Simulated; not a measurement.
All cells below were computed with PBE (plane-wave PAW, no spin polarisation, atoms fixed as given).

Question: Which of them gave these results: gap on the mesh 2.33 eV, pressure 2.3 GPa, largest force 0.22 eV/Å, largest positive Bader charge +1.47 e?
A.
Ca2Bi (420 eV, 8×8×8 mesh on the cell that ran, as a rule the primitive one, fermi-dirac 0.1 eV)
```
Ca Bi
1.0
     0.00000    4.70224    0.00000
     4.70224    0.00000    0.00000
     2.35112    2.35112   -8.23889
Ca Bi
4 2
Direct
  0.50000 0.00000 0.00000
  0.00000 0.50000 0.00000
  0.33400 0.33400 0.33200
  0.66600 0.66600 0.66800
  0.14000 0.14000 0.72000
  0.86000 0.86000 0.28000
```
B.
BiPt (420 eV, 9×9×6 mesh on the cell that ran, as a rule the primitive one, fermi-dirac 0.1 eV)
```cif
data_structure
_symmetry_space_group_name_H-M 'P6_3/mmc'
_symmetry_Int_Tables_number 194
_cell_length_a 4.2778
_cell_length_b 4.2778
_cell_length_c 5.4426
_cell_angle_alpha 90.000
_cell_angle_beta 90.000
_cell_angle_gamma 120.000
_cell_volume 86.25
loop_
_atom_site_label
_atom_site_type_symbol
_atom_site_symmetry_multiplicity
_atom_site_Wyckoff_symbol
_atom_site_fract_x
_atom_site_fract_y
_atom_site_fract_z
_atom_site_occupancy
Pt1 Pt 2 a 0.00000 0.00000 0.00000 1
Bi1 Bi 2 c 0.33333 0.66667 0.25000 1
```
C.
BaZnSO (420 eV, 7×7×4 mesh on the cell that ran, as a rule the primitive one, gaussian 0.0569 eV)
```
Ba Zn S O
1.0
     3.95237    0.00000    0.00000
     1.97619   -6.41159    0.00000
     0.00000    0.00000   -6.10279
Ba Zn S O
2 2 2 2
Direct
  0.39205 0.21590 0.75000
  0.60795 0.78410 0.25000
  0.09778 0.80444 0.75000
  0.90222 0.19556 0.25000
  0.69394 0.61212 0.75000
  0.30606 0.38788 0.25000
  0.00000 0.00000 0.00000
  0.00000 0.00000 0.50000
```

Answer: C. The others gave BiPt: no gap, 12.4 GPa; Ca2Bi: no gap, 3.8 GPa.

Origins: BiPt, a database entry at a rescaled volume; BaZnSO, a database entry at a rescaled volume; Ca2Bi, a database entry at a rescaled volume. Caveats for one or more cells: atoms or cell far from equilibrium.

Time and hardware: 3 timed runs behind this (inputs of 4 to 8 atoms) took 40 to 89 s of wall time each, on one thread (processor not recorded). The program was a development build.
